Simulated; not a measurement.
NiO2:

```
CELL_PARAMETERS angstrom
1.40213 0.80952 6.97429
-1.40213 0.80952 6.97429
0.00000 -1.61904 6.97429
ATOMIC_POSITIONS crystal
Ni 0.00267 0.00487 0.99366
O 0.37273 0.37949 0.38197
O 0.62313 0.63000 0.61215
```

The cell comes from a database or a generator and needn't be the stable form of this composition.

The cell isn't the ideal one: atoms moved at random, drawn with an rms of 0.02 Å.

- Program: an electronic-structure code
- Task: relaxation of the atoms
- Functional: LDA
- Potentials or basis: built-in PAW polarizable
- Cutoff: 420 eV (not typed: the program's choice for these potentials)
- k mesh: 8 × 8 × 8
- Occupations: methfessel-paxton, width 0.01 eV
- Spin: collinear spin, ferromagnetic start
- Starting moments: [1.0, 0.0, 0.0] μB
- Hubbard terms: Ni d U = 3 eV

At the start: volume 15.83 Å³/atom.

Question: Where does the relaxation end?

Answer: Over 6 steps the energy falls by 11.5 meV/atom; space group R-3m (No. 166, to 0.05 Å); moment 0.00 μB per cell.

The path:
```
step  energy change (eV)  largest force (eV/Å)
   1              0.0000                0.8747
   2             -0.0235                0.4787
   3             -0.0344                0.0142
   4             -0.0344                0.0142
   5             -0.0344                0.0027
   6             -0.0344                0.0027
```

Final structure:
```yaml
crystal:
  lattice:
    - [1.40213, 0.80952, 6.97429]
    - [-1.40213, 0.80952, 6.97429]
    - [0.00000, -1.61904, 6.97429]
  atoms:
    - { symbol: Ni, position: [0.99951, 0.00479, 0.99592] }
    - { symbol: O, position: [0.37582, 0.38110, 0.37225] }
    - { symbol: O, position: [0.62319, 0.62847, 0.61960] }
```

Caveat: the magnetic or orbital state may not be the lowest; the pressure holds a Pulay correction of +0.8 GPa for the finite cutoff; the PAW data sets come from PBE, with cores solved anew for the run's functional, which leaves a small shift of forces and pressure; the starting moments weren't kept; the thresholds are loose for stress.

Timing: the LDA+U relaxation behind this (3 atoms in its input) took 3 min of wall time on 2 threads of Arm Neoverse V2, with a peak memory of 0.89 GiB. Command: `dft run input.yaml --threads 2 --pin off --max-ram 5120MiB --backend cpu --events-out ev --progress --plain --runs-dir out`. The host was shared with other jobs. The program was a development build.
